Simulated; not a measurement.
CoIr (P-6m2); volume scaled by 0.96.

```
Co Ir
1.0
     2.63849    0.00000    0.00000
    -1.31925    2.28500    0.00000
     0.00000    0.00000    4.04707
Co Ir
1 1
Direct
  0.00000 0.00000 0.00000
  0.66667 0.33333 0.50000
```

The reference geometry is a structure from the Materials Project; nothing is relaxed.

Settings: PBE, 16×16×10 k mesh, Fermi–Dirac smearing of 0.05 eV. PAW means the program on its default frozen-core files. Site moments are integrated in spheres about the atoms. Start moments (μB): Co1 2.

Iteration by iteration:

```tsv
iteration	Harris–Foulkes energy less the last (meV)	density residual (eV)	M (μB)	∫|m| (μB)
1	-485.058	7.3e+00	1.2346	1.2879
2	-219.952	2.1e+00	1.7312	1.7886
3	17.393	3.5e-02	1.6543	1.7684
4	11.802	7.1e-03	1.6509	1.7671
5	7.689	2.5e-03	1.6473	1.7671
6	4.665	7.8e-04	1.6315	1.7541
7	2.900	5.0e-05	1.6281	1.7524
8	1.884	5.2e-05	1.6222	1.7477
9	1.282	5.8e-05	1.6193	1.7456
10	0.866	9.6e-04	1.6081	1.7353
11	-0.307	1.3e-02	1.6221	1.7494
12	0.472	3.8e-05	1.6005	1.7281
13	0.094	2.9e-05	1.5747	1.7018
14	0.019	4.2e-06	1.5527	1.6785
15	0.004	2.1e-05	1.5482	1.6732
16	0.000	6.1e-07	1.5439	1.6678
17	0.000	1.5e-07	1.5445	1.6686
18	0.000	6.2e-09	1.5447	1.6688
```

Site moments (μB): Co1 1.39, Ir2 0.20. Cell moment 1.54 μB.

The runs typed with the search for lower states off end where their start leads. Spin–orbit coupling is left out although heavy atoms are present. None of this fixes the real material's magnetic order: only patterns that fit the cell were computed, at zero temperature, with a functional that can overstate moments.

Run time: the run behind this (2 atoms in its input) took 29 s of wall time on one thread of Arm Neoverse V2, with a peak memory of 0.45 GiB. The command was `dft run input.yaml --threads 1 --pin off --max-ram 3072MiB --backend cpu --events-out ev --progress --plain --runs-dir out`. The host was shared, and the program was a development build.
